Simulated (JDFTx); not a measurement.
The system is SnAs.

```xyz
2
Lattice="0.0000 2.8405 2.8405 2.8405 0.0000 2.8405 2.8405 2.8405 0.0000" Properties=species:S:1:pos:R:3 pbc="T T T"
Sn    0.0000    0.0000    0.0000
As    2.8405    2.8405    2.8405
```

Base run:

| Item | Value |
| --- | --- |
| Program | JDFTx 1.7.0 (patched build) |
| Functional | PBE |
| Potentials or basis | PseudoDojo-SR-PBE-0.5-standard |
| Cutoff | 1143 eV |
| Density cutoff | 4572 eV |
| k mesh | 8 × 8 × 8 |
| Occupations | fermi-dirac, width 0.05 eV |
| Spin | no spin polarisation |

Its results: band gap on the k mesh none (metal or under the smearing width); pressure 5.0 GPa.

Q: The run is repeated on the same cell with these changes: potentials or basis from PseudoDojo-SR-PBE-0.5-standard to PseudoDojo-SR-PBE-0.5-standard with smoothed tails; density cutoff from 4572 eV to 9143 eV; k mesh from 8 × 8 × 8 to 5 × 5 × 5. What comes out?

A: Band gap on the k mesh none (metal or under the smearing width); pressure 4.5 GPa.

Caveats: some runs use coarse meshes.

Time and hardware: of two timed runs behind this (PBE single point; inputs of 2 atoms), the shorter took 38 s of wall time and the longer 2.2 min, on one thread of Arm Neoverse V1 or Intel Xeon Platinum 8375C (Ice Lake). Launch command: `jdftx -c 1 -i SnAs.in -o SnAs.out`. The hosts were shared, so the times are rough.
